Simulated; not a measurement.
Here is a calculation.

The input input.yaml:

```yaml
crystal:
  lattice:
    - [0.0, 3.0125, 3.0125]
    - [3.0125, 0.0, 3.0125]
    - [3.0125, 3.0125, 0.0]
  atoms:
    - { symbol: La, position: [0.0, 0.0, 0.0] }
    - { symbol: P, position: [0.5, 0.5, 0.5] }
kpoints:
  mp_grid: { grid: [8, 8, 8] }
scf:
  occupations: { method: gaussian, width: 0.027 }
hamiltonian:
  xc: pbe
  pseudopotentials: { kind: all_electron, lapw: { basis_error: 0.001 } }
output:
  forces: true
  stress: true
  eigenvalues: true
```

Potentials or basis: all-electron LAPW, scalar-relativistic.

Launch:

```console
$ dft run input.yaml --threads 2 --pin off --max-ram 6144MiB --backend cpu --events-out ev --progress --plain --runs-dir out
```

Q: Estimate the pressure.

A: 1.1 GPa.

The run has no spin-orbit coupling, so splittings on La are missing.

Run time: the PBE single point behind this (2 atoms in its input) took 3 s of wall time on 2 threads of Arm Neoverse V1, with a peak memory of 0.26 GiB. The host was shared, and the program was a development build.
